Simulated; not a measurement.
# ZrSe2 (P-3m1): settings compared

The runs below take ZrSe2 through band structure, single point, equation of state, with LDA, PBE+D4.

Program: an electronic-structure code. These are calculated values, not measurements. Logs are shortened: lines on timing, memory, paths and dates and some standing lists are left out, and cuts for length are marked.

**What was measured.**

From “Stress-Tuned Optical Transitions in Layered 1T-MX2 (M= Hf, Zr, Sn; X= S, Se) Crystals”, 2022, arxiv:2210.12074, for a bulk crystal of ZrSe2: band gap 1.2 eV (indirect).

How close the calculation comes is told below.

### 1 Starting point

The structure is trigonal, space group P-3m1 (No. 164). The conventional cell has a = 3.798 Å, b = 3.798 Å, c = 6.192 Å, α = 90.00°, β = 90.00°, γ = 120.00°. Around Zr (site symmetry -3m) lie 6 Se at 2.68 Å. Se (site symmetry 3m) has 3 Zr at 2.68 Å as nearest neighbours.

### 2 Band structure, LDA

File input.yaml:

```yaml
crystal:
  lattice:
    - [3.798, 0.0, 0.0]
    - [-1.899, 3.2891644836, 0.0]
    - [0.0, 0.0, 6.192]
  atoms:
    - { symbol: Zr, position: [0.0, 0.0, 0.0] }
    - { symbol: Se, position: [0.6666666667, 0.3333333333, 0.75] }
    - { symbol: Se, position: [0.3333333333, 0.6666666667, 0.25] }
hamiltonian:
  xc: lda
  pseudopotentials: { kind: paw }
kpoints:
  mp_grid: { grid: [8, 8, 5] }
  band_path:
    path:
      - [[0.0, 0.0, 0.0], [0.5, 0.0, 0.0], [0.3333333333, 0.3333333333, 0.0], [0.0, 0.0, 0.0], [0.0, 0.0, 0.5], [0.5, 0.0, 0.5], [0.3333333333, 0.3333333333, 0.5], [0.0, 0.0, 0.5]]
      - [[0.5, 0.0, 0.5], [0.5, 0.0, 0.0]]
      - [[0.3333333333, 0.3333333333, 0.0], [0.3333333333, 0.3333333333, 0.5]]
    npoints: 14
scf:
  occupations: { method: fermi_dirac, width: 0.05 }
  n_extra_bands: 7
output:
  forces: true
  stress: true
  eigenvalues: true
  fatbands: true
```

Potentials or basis: built-in PAW.

The run is started by

```sh
> dft run input.yaml --threads 2 --pin off --max-ram 5120MiB --backend cpu --events-out ev --progress --plain --runs-dir out
```

The log of the run:

```text
Warning: RAYON_NUM_THREADS=2 ignored (pool sized by the plan → 2); use --threads N
scf.n_extra_bands = 7 over 22 filled bands (N_el = 44.0): the run solves 29 bands
Engine: dft, aarch64-unknown-linux-gnu
Pseudopotentials: kind: paw
Pseudopotential: Zr, paw, valence charge 12, recommended cutoff 420 eV (normal), Zr.paw
Pseudopotential: Se, paw, valence charge 16, recommended cutoff 420 eV (normal), Se.paw
Functional definition: SPW92
  exchange = slater_x
  correlation = pw_c
Crystal: 3 atoms, lattice volume = 77.352 Å³
Basis set: ecut = 420 eV, 1521 PW (Γ)
Bands: 29, of which v1, the nominal top of the filled ones, is band 22 counted from 1 (21 counted from 0)
Symmetry: 12 space group operations
Space group: P-3m1 (ITA 164), of the structure as read, at distance tolerance 4.3e-5 Å
k-points: 40 of 320
Non-local potential: Zr, projectors of the file, l = 0: 3, l = 1: 2, l = 2: 2, l = 3: 2
Non-local potential: Se, projectors of the file, l = 0: 2, l = 1: 2, l = 2: 3, l = 3: 1
PAW form: soft (Blöchl's): semilocal exchange-correlation on the pseudo side does not see the compensation charge
PAW frozen core: Zr, regenerated for the run's functional, and the local potential with it (the file was generated under x = pbe(κ = 0.804, μ = 0.2195149727645171), c = pbe(β = 0.06672455060314922))
PAW frozen core: Se, regenerated for the run's functional, and the local potential with it (the file was generated under x = pbe(κ = 0.804, μ = 0.2195149727645171), c = pbe(β = 0.06672455060314922))
PAW one-centre angular grid: Zr, 590 points (default); XC on 64 Gauss nodes
PAW one-centre angular grid: Se, 590 points (default); XC on 64 Gauss nodes
Initial density: superposition of atomic densities (neutral atoms: chi_scale 0, normalization atom), corrected by the library's trained network
Initial wavefunctions: pseudopotential atomic-orbital guess
Functional: x = slater, c = lda
SCF iter   1: F=—  HF=-14847.969504 eV  |F-HF|=—  |Δ(HF+E_count)|=         —  Δρ=4.56e-3  dr2=6.99e-3  ethr=1.77e-3  ⟨swp⟩=5.8  Hψ=4858  notcnv=0  defer=14
preconditioner: auto → Resta (q_TF=auto, 2.483 Å⁻¹)  ε∞=4.5  [insulator: Δε(μ)=0.329 eV  Ē_g=8.965 eV  σ=0.050 eV  W_gap=0.93  n_scr=22 (ndim 8)  ℏωp=16.9 eV  f_vac=0.068  D(μ)=0.06/eV (n_scr^D=0)  ε∞_Penn≈4.5]
SCF iter   2: F=—  HF=-14847.968006 eV  |F-HF|=—  |Δ(HF+E_count)|=   1.50e-3  Δρ=2.53e-3  dr2=1.99e-3  ethr=1.59e-5  ⟨swp⟩=1.7  Hψ=1632  notcnv=0  defer=18
SCF iter   3: F=—  HF=-14847.967892 eV  |F-HF|=—  |Δ(HF+E_count)|=   1.13e-4  Δρ=5.21e-4  dr2=2.68e-4  ethr=4.52e-6  ⟨swp⟩=2.5  Hψ=1482  notcnv=0  defer=18
SCF iter   4: F=—  HF=-14847.967866 eV  |F-HF|=—  |Δ(HF+E_count)|=   2.63e-5  Δρ=1.58e-4  dr2=3.13e-5  ethr=6.10e-7  ⟨swp⟩=2.5  Hψ=1736  notcnv=0  defer=18
SCF iter   5: F=—  HF=-14847.967867 eV  |F-HF|=—  |Δ(HF+E_count)|=   1.31e-6  Δρ=3.57e-5  dr2=1.27e-6  ethr=7.12e-8  ⟨swp⟩=2.0  Hψ=1350  notcnv=0  defer=18
SCF iter   6: F=—  HF=-14847.967868 eV  |F-HF|=—  |Δ(HF+E_count)|=   4.67e-7  Δρ=1.10e-5  dr2=1.46e-7  ethr=2.89e-9  ⟨swp⟩=2.0  Hψ=1350  notcnv=0  defer=18
SCF iter   7: F=-14847.967868 eV  HF=-14847.967868 eV  |F-HF|=1.60e-8  |Δ(HF+E_count)|=   7.04e-8  Δρ=2.81e-6  dr2=1.01e-8  ethr=2.27e-10  ⟨swp⟩=7.5  Hψ=4541  notcnv=0
SCF 1 converged in 7 iterations: F = -14847.967868 eV  dr2 = 1.01e-8
NSCF: frozen V_eff on 129 k-points
SCF converged after 7 iterations
Free energy (F): -14847.967868 eV
Harris-Foulkes:  -14847.967868 eV  (|F-HF|=1.60e-8)
Internal energy: -14847.967145 eV  (E = F + TS)
E sigma→0 (E₀):  -14847.967506 eV
Entropy (-TS):   -0.000723 eV (-0.241 meV/atom)
Fermi energy:    8.579588 eV
--- Per-component energies (eV) ---
  E_band       = -913.637623
  E_kinetic    = 571.461314
  E_local      = -5922.784571  (includes V_loc(G=0)·N_el)
  E_nonlocal   = -1096.607518
  E_hartree    = 2788.738115
  E_xc         = -368.384102
  E_vxc        = -388.490399  (∫ρ·V_xc dr)
  E_paw        = -6501.892891  (= ΣΔE_a)
  E_vpaw       = 345.310279  (= ΣTr[D̂ρ^β])
  E_aug_tail   = -0.001190  (compensation charges beyond the density's cutoff)
  E_ewald      = -4323.301427
  E_core_change = 4.805125  (= ΣΔE_core)
  E_smearing   = -0.000723  (= −TS)
  E_closure    = 0.000000  (closes the sum)
  Σ components = -14847.967868   (vs F -14847.967868, Δ=0.00e0)
--- Forces (eV/Å), atoms counted from 1 ---
  atom   1  Zr     0.00000000    -0.00000000     0.00000000
  atom   2  Se    -0.00000000    -0.00000000     0.08255322
  atom   3  Se    -0.00000000     0.00000000    -0.08255322
  max |Σ_I F_I| component: 4.63e-18 eV/Å
--- Stress (GPa, compression-positive) ---
       -3.796278       0.000000       0.000000
       -0.000000      -3.796278      -0.000000
        0.000000      -0.000000      -1.915892
  P = ⅓ Tr σ = -3.1695 GPa (-31.695 kbar)
--- Band table (eV; the first three rows and the last of 40) ---
  k-point 0: bands = ["-40.9041", "-38.6588", "-38.6588", "-38.6587", "-38.6587", "-38.6527", "-38.6525", "-38.6511", "-38.6511", "-38.6509", "-38.6509", "-19.0033", "-18.8951", "-18.8951", "-4.8414", "-3.5866", "3.7059", "5.6995", "5.6995", "8.3778", "8.3778", "8.4273", "9.4092", "9.4092", "9.9242", "12.7464", "12.7464", "12.8983", "13.3706"]
  k-point 1: bands = ["-40.9041", "-38.6589", "-38.6589", "-38.6586", "-38.6586", "-38.6527", "-38.6525", "-38.6511", "-38.6511", "-38.6509", "-38.6509", "-19.0034", "-18.8951", "-18.8951", "-4.7697", "-3.6974", "3.9871", "5.7154", "5.7154", "7.6792", "8.3186", "8.3186", "9.3997", "9.3997", "10.1521", "12.8797", "12.8797", "13.4586", "13.5608"]
  k-point 2: bands = ["-40.9041", "-38.6589", "-38.6589", "-38.6585", "-38.6585", "-38.6526", "-38.6526", "-38.6512", "-38.6512", "-38.6509", "-38.6509", "-19.0036", "-18.8951", "-18.8951", "-4.6125", "-3.9158", "4.6474", "5.7421", "5.7421", "6.5557", "8.2257", "8.2257", "9.3837", "9.3837", "10.2857", "13.1073", "13.1073", "13.7704", "14.7023"]
  k-point 39: bands = ["-40.8936", "-38.6588", "-38.6587", "-38.6586", "-38.6551", "-38.6523", "-38.6522", "-38.6509", "-38.6508", "-38.6507", "-38.6506", "-19.0475", "-18.9954", "-18.9530", "-3.7383", "-3.5875", "4.3709", "4.7283", "5.3906", "5.9891", "6.3214", "6.6772", "9.8691", "10.6486", "10.7580", "12.7739", "13.5856", "15.1203", "15.9260"]
```

bands.tsv:

```text
# k_distance	band_0	band_1	band_2	band_3	band_4	band_5	band_6	band_7	band_8	band_9	band_10	band_11	band_12	band_13	band_14	band_15	band_16	band_17	band_18	band_19	band_20	band_21	band_22	band_23	band_24	band_25	band_26	band_27	band_28
# fermi_ev = 8.579588
[... 147 lines left out ...]
6.704798	-49.473022	-47.238414	-47.238301	-47.238301	-47.234548	-47.231824	-47.231824	-47.230370	-47.230347	-47.230347	-47.230295	-27.603474	-27.603474	-27.531731	-12.231113	-12.231113	-3.893569	-3.893569	-3.544307	-2.524488	-2.158978	-2.158978	1.525447	1.978288	1.978288	4.691996	4.691996	7.297609	7.297609
6.741038	-49.473023	-47.238418	-47.238302	-47.238302	-47.234545	-47.231824	-47.231824	-47.230370	-47.230347	-47.230347	-47.230297	-27.603474	-27.603474	-27.531735	-12.231138	-12.231138	-3.895379	-3.895379	-3.536620	-2.534997	-2.155214	-2.155214	1.526202	1.973947	1.973947	4.704408	4.704408	7.277979	7.277979
```

It took 7.5 s on 2 threads of Arm Neoverse V1, shared host; peak memory 0.39 GiB.

Results:

```
Free energy             : -14847.9679 eV
Pressure                : -3.2 GPa
Largest force           : 0.083 eV/Å
Band gap on the k mesh  : 0.33 eV, indirect (least direct gap 0.98 eV)
Band gap along the path : 0.29 eV, indirect (least direct gap 0.98 eV)
```

Forces on the atoms (eV/Å):
```
Zr   0.000  0.000  0.000
Se   0.000  0.000  0.083
Se   0.000  0.000 -0.083
```

Stress tensor (GPa, compression positive):
```
-3.80  0.00  0.00
 0.00 -3.80  0.00
 0.00  0.00 -1.92
```

Levels at the corners of the path, in eV from the valence-band top:
| point | band 19 | band 20 | band 21 | band 22 | band 23 | band 24 | band 25 | band 26 |
| --- | --- | --- | --- | --- | --- | --- | --- | --- |
| Γ | -2.73 | -0.06 | -0.06 | -0.01 | 0.98 | 0.98 | 1.49 | 4.31 |
| M | -2.70 | -2.51 | -2.16 | -1.37 | 0.49 | 2.43 | 2.77 | 4.77 |
| K | -3.58 | -2.33 | -2.33 | -1.75 | 1.61 | 2.53 | 2.53 | 4.02 |
| Γ | -2.73 | -0.06 | -0.06 | -0.01 | 0.98 | 0.98 | 1.49 | 4.31 |
| A | -2.69 | -2.12 | -0.22 | -0.22 | 0.95 | 0.95 | 1.86 | 4.71 |
| L | -2.69 | -2.54 | -1.05 | -0.98 | 0.29 | 2.43 | 2.75 | 4.47 |
| H | -3.39 | -2.39 | -2.01 | -2.01 | 1.67 | 2.12 | 2.12 | 4.85 |
| A | -2.69 | -2.12 | -0.22 | -0.22 | 0.95 | 0.95 | 1.86 | 4.71 |
| L | -2.69 | -2.54 | -1.05 | -0.98 | 0.29 | 2.43 | 2.75 | 4.47 |
| M | -2.70 | -2.51 | -2.16 | -1.37 | 0.49 | 2.43 | 2.77 | 4.77 |
| K | -3.58 | -2.33 | -2.33 | -1.75 | 1.61 | 2.53 | 2.53 | 4.02 |
| H | -3.39 | -2.39 | -2.01 | -2.01 | 1.67 | 2.12 | 2.12 | 4.85 |

Caveat: the PAW data sets come from PBE, with cores solved anew for the run's functional, which leaves a small shift of forces and pressure.

(Part 1 of 2 ends here.)
